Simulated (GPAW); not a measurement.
**TbAu in GPAW: convergence with plane-wave cutoff (eV)**

TbAu:

```
Au Tb
1.0
     3.57600    0.00000    0.00000
     0.00000    3.57600    0.00000
     0.00000    0.00000    3.57600
Au Tb
1 1
Cartesian
  0.0000 0.0000 0.0000
  1.7880 1.7880 1.7880
```

```yaml
Program: GPAW 26.7.0
Task: convergence study
Functional: PBE
Potentials_or_basis: JTH PAW 2.0, PBE
Cutoff: 300 eV
Basis: pw
k_mesh: 6 × 6 × 6
Occupations: fermi-dirac, width 0.05 eV
Spin: collinear spin, ferromagnetic start
Starting_moments: "[0.0, 6.0] μB"
```

These are the settings of the first run; the series varies plane-wave cutoff (eV), with any setting tied to it.

Hardware: 1 thread of Intel(R) Xeon(R) Platinum 8488C (Sapphire Rapids), on a shared host.

Q: The values tried are 300, 350, 400, 500, 600, 700, 800, 1000, 1200, loosest first. From which on does the pressure stay within 0.1 GPa of the tightest run that finished?

A: From 500 on.

| plane-wave cutoff (eV) | energy less the tightest run, at zero smearing (meV/atom) | pressure (GPa) | SCF cycles | CPU time (s) | peak memory (GiB) |
| --- | --- | --- | --- | --- | --- |
| 300 | 48.37 | 2.71 | 17 | 21 | 0.16 |
| 350 | 21.54 | 3.11 | 18 | 26 | 0.17 |
| 400 | 11.62 | 3.30 | 18 | 36 | 0.17 |
| 500 | 4.54 | 3.42 | 18 | 35 | 0.19 |
| 600 | 1.84 | 3.45 | 18 | 54 | 0.2 |
| 700 | 0.87 | 3.47 | 18 | 61 | 0.23 |
| 800 | 0.47 | 3.47 | 18 | 68 | 0.24 |
| 1000 | 0.12 | 3.48 | 18 | 100 | 0.29 |
| 1200 | 0.00 | 3.48 | 18 | 120 | 0.33 |

Against the tightest run, the energy stays within 1 meV/atom from 700 on. The tightest run that finished is the yardstick and may itself not be fully converged.

Caveat, for the tightest run too: one-centre terms of the f shell are cut off; the magnetic or orbital state may not be the lowest; the program truncates these outside data sets. The run has no spin-orbit coupling, so splittings on Au, Tb are missing.
